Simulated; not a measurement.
Input, command and steps of a relaxation.

```yaml
crystal:
  lattice:
    - [4.4492465723, 0.0, 0.0]
    - [0.0, 2.7609305162, 0.0]
    - [0.0, 0.0, 4.7912970653]
  atoms:
    - { symbol: Nb, position: [0.25, 0.0, 0.1950867668] }
    - { symbol: Nb, position: [0.75, 0.0, 0.8049132332] }
    - { symbol: Rh, position: [0.25, 0.5, 0.6866780072] }
    - { symbol: Rh, position: [0.75, 0.5, 0.3133219928] }
basis:
  ecutwfc: 420
kpoints:
  mp_grid: { grid: [12, 18, 12] }
hamiltonian:
  xc: pbesol
scf:
  occupations: { method: gaussian, width: 0.1 }
output:
  forces: true
  stress: true
  eigenvalues: true
  write_density: true
  write_potential: true
  elf: true
  volumetric_format: npy
relax:
  adjacent_minimum: "off"
  f_tol: 0.008
  max_steps: 40
```

```bash
dft run input.yaml --threads 1 --pin off --max-ram 2560MiB --backend cpu --events-out ev --progress --plain --runs-dir out
```

Theory: DFT PBEsol, scalar-relativistic, plane waves, PAW.

Of 4 frames 3 are shown, positions in Å and forces in eV/Å; the SCF threshold varies from step to step.

```xyz
4
Lattice="4.4492 0.0000 0.0000 0.0000 2.7609 0.0000 0.0000 0.0000 4.7913" Properties=species:S:1:pos:R:3:forces:R:3 pbc="T T T" step=1 free_energy_over_end_meV_per_atom=0.44
Nb    1.1123    0.0000    0.9347    0.0000    0.0000   -0.1274
Nb    3.3369    0.0000    3.8566    0.0000    0.0000    0.1274
Rh    1.1123    1.3805    3.2901    0.0000    0.0000   -0.0314
Rh    3.3369    1.3805    1.5012    0.0000    0.0000    0.0314
4
Lattice="4.4492 0.0000 0.0000 0.0000 2.7609 0.0000 0.0000 0.0000 4.7913" Properties=species:S:1:pos:R:3:forces:R:3 pbc="T T T" step=2 free_energy_over_end_meV_per_atom=0.39
Nb    1.1123    0.0000    0.9115    0.0000    0.0000    0.1047
Nb    3.3369    0.0000    3.8798    0.0000    0.0000   -0.1047
Rh    1.1123    1.3805    3.2760    0.0000    0.0000    0.0568
Rh    3.3369    1.3805    1.5153    0.0000    0.0000   -0.0568
4
Lattice="4.4492 0.0000 0.0000 0.0000 2.7609 0.0000 0.0000 0.0000 4.7913" Properties=species:S:1:pos:R:3:forces:R:3 pbc="T T T" step=4 free_energy_over_end_meV_per_atom=0.00
Nb    1.1123    0.0000    0.9224    0.0000    0.0000    0.0010
Nb    3.3369    0.0000    3.8689    0.0000    0.0000   -0.0010
Rh    1.1123    1.3805    3.2836    0.0000    0.0000   -0.0004
Rh    3.3369    1.3805    1.5077    0.0000    0.0000    0.0004
```

The run took 3.8 min on 1 thread of Arm Neoverse V1, with other jobs on the host, peak memory 0.91 GiB.